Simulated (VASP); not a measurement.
Te2Pd (Merenskyite):

```xyz
3
Lattice="3.9651 0.0000 0.0000 -1.9826 3.4339 0.0000 0.0000 0.0000 4.9320" Properties=species:S:1:pos:R:3 pbc="T T T"
Te    0.0000    2.2893    1.3436
Te    1.9826    1.1446    3.5884
Pd    0.0000    0.0000    0.0000
```

The cell isn't the ideal one: a relaxed cell with its volume scaled by 0.94.

```yaml
Program: VASP 6.6.1
Task: relaxation of shape and atoms at fixed volume
Functional: PBE
Dispersion: D3(BJ)
Potentials_or_basis: VASP PAW PBE potentials, release 64 (Te, Pd)
Cutoff: 600 eV
k_mesh: 12 × 12 × 7
Occupations: methfessel-paxton, width 0.1 eV
Spin: no spin polarisation
```

At the start: pressure 6.7 GPa; volume 22.38 Å³/atom.

**Question.** Where does the relaxation end?

**Answer.** Over 4 steps the energy falls by 5.4 meV/atom; space group P-3m1 (No. 164, to 0.05 Å).

Step by step:
```csv
step,energy change (eV),largest force (eV/Å),pressure (GPa)
1,0.0000,0.4181,6.65
2,-0.0137,0.1679,5.86
3,-0.0163,0.0146,5.40
4,-0.0163,0.0022,5.44
```

Final structure:
```
Te Pd
1.0
     3.98252    0.00000    0.00000
    -1.99126    3.44897    0.00000
     0.00000    0.00000    4.88900
Te Pd
2 1
Cartesian
  0.0000 2.2993 1.3648
  1.9913 1.1497 3.5242
  0.0000 0.0000 0.0000
```

Caveat: pairwise dispersion overbinds metals, which lowers pressure and volume.

Run time: the PBE+D3(BJ) relaxation behind this (3 atoms in its input) took 2.9 min of wall time on one MPI rank of Intel Xeon 6975P-C (Granite Rapids). Command: `mpirun -np 1 vasp_std > vasp.out`. The host was shared, so the time is rough.
